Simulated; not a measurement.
Input for the program (plane-wave DFT), Rb₂S:

```yaml
crystal:
  lattice:
    - [0.0, 3.825, 3.825]
    - [3.825, 0.0, 3.825]
    - [3.825, 3.825, 0.0]
  atoms:
    - { symbol: Rb, position: [0.2238562092, 0.2761437908, 0.2761437908] }
    - { symbol: Rb, position: [0.75, 0.75, 0.75] }
    - { symbol: S, position: [0.0, 0.0, 0.0] }
basis:
  ecutwfc: 420
kpoints:
  mp_grid: { grid: [4, 4, 4] }
hamiltonian:
  xc: pbe
scf:
  occupations: { method: fermi_dirac }
output:
  forces: true
  stress: true
  eigenvalues: true
```

Command:

```bash
dft run input.yaml --threads 1 --pin off --max-ram 1331MiB --backend cpu --events-out ev --progress --plain --runs-dir out
```

From the log (HF is the Harris–Foulkes energy, dr2 the density residual in eV):

```text
Pseudopotential: Rb, paw, valence charge 9, recommended cutoff 420 eV (normal)
Pseudopotential: S, paw, valence charge 6, recommended cutoff 420 eV (normal)
Crystal: 3 atoms, lattice volume = 111.924 Å³
Basis set: ecut = 420 eV, 2133 PW (Γ), exchange–correlation on 80×80×80 points (8 copies of the dense FFT grid, shifted against one another)
Bands: 16, of which v1, the nominal top of the filled ones, is band 12 counted from 1 (11 counted from 0)
Symmetry: 4 space group operations
Space group: Imm2 (ITA 44), of the structure as read, at distance tolerance 4.8e-5 Å
k-points: 18 of 64 (time reversal used)
Initial density: superposition of atomic densities, corrected by the library's trained network
SCF iter   1: HF=-7439.741056 eV  Δρ=2.66e-4  dr2=1.47e-4
SCF iter   2: HF=-7439.741642 eV  Δρ=1.30e-4  dr2=1.42e-5
SCF iter   3: HF=-7439.741727 eV  Δρ=6.40e-5  dr2=3.68e-6
SCF iter   4: HF=-7439.741763 eV  Δρ=2.11e-5  dr2=7.43e-7
SCF iter   5: F=-7439.741764 eV  HF=-7439.741764 eV  Δρ=5.94e-6  dr2=3.93e-8
SCF iter   6: F=-7439.741764 eV  HF=-7439.741764 eV  Δρ=1.87e-6  dr2=7.40e-9
SCF 1 converged in 6 iterations: F = -7439.741764 eV  dr2 = 7.40e-9
SCF converged after 6 iterations
Free energy (F): -7439.741764 eV
E sigma→0 (E₀):  -7439.741759 eV
Entropy (-TS):   -0.000011 eV (-0.004 meV/atom)
Fermi energy:    4.753561 eV
--- Forces (eV/Å), atoms counted from 1 ---
  atom   1  Rb    -0.35943088     0.00000000    -0.00000000
  atom   2  Rb     0.12307700    -0.00000000     0.00000000
  atom   3  S      0.23637924     0.00000000    -0.00000000
--- Stress (GPa, compression-positive) ---
        1.434237       0.000000      -0.000000
        0.000000       1.418168      -0.539031
       -0.000000      -0.539031       1.418168
  P = ⅓ Tr σ = 1.4235 GPa (14.235 kbar)
```

The inputs are trials, many of them unsound on purpose. Their numbers show the effect of the settings and aren't properties of the material.

Cost: of two timed runs behind this (PBE single point; inputs of 3 atoms), the shorter took 3.2 s of wall time and the longer 6 s, on one thread (processor not recorded). The program was a development build.
